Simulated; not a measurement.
SrSnO3: pressure against volume

SrSnO3, I4/mcm, a = 5.734 Å, c = 8.336 Å. The structure is a Materials Project entry; whether it is the stable form wasn't checked. The program: PBE, PAW, 420 eV, Γ-centred 8×8×8 mesh on 10 atoms, Gaussian smearing 0.02 eV; no spin polarisation. Shape and atoms are relaxed at each volume; pressure is positive in compression.

| V (Å³/atom) | P (GPa) |
| --- | --- |
| 12.060 | 23.53 |
| 12.471 | ? |
| 12.882 | 9.81 |
| 13.294 | 4.50 |
| 13.705 | 0.01 |
| 14.116 | -3.79 |
| 14.527 | -6.95 |
| 15.075 | -10.40 |

**Question.** Take V0 = 13.705 Å³/atom, count pressures from its P0 = 0.01 GPa, fit the third-order Birch–Murnaghan form to the other rows, and predict the missing pressure.

**Answer.** With the Eulerian strain f = ½[(V0/V)^(2/3) − 1] and y = (P − P0)/[3f(1 + 2f)^(5/2)], the form is the line y = B0 + 1.5 B0 (B0′ − 4) f. Rows (f, y): 0.04449, 142.4; 0.02108, 139.8; 0.01025, 138.8; -0.00975, 136.5; -0.01904, 134.3; -0.03077, 132.2. Means f = 0.002710, y = 137.33; Σ(Δf)² = 0.003889, ΣΔfΔy = 0.5163; the slope is their ratio. y = 137.0 + 132.8 f GPa, so B0 = 137.0 GPa and B0′ = 4 + 2 × (132.8)/(3 × 137.0) = 4.65. At V = 12.471, f = 0.03246, y = 141.31 and P = 16.11 GPa. The run gave 16.10 GPa, so the fit is 0.01 GPa too high, within the rms miss on the fitted rows (0.04 GPa).

Cost: 8 runs of about 18 core-minutes in all, on Arm Neoverse V1 (shared hosts).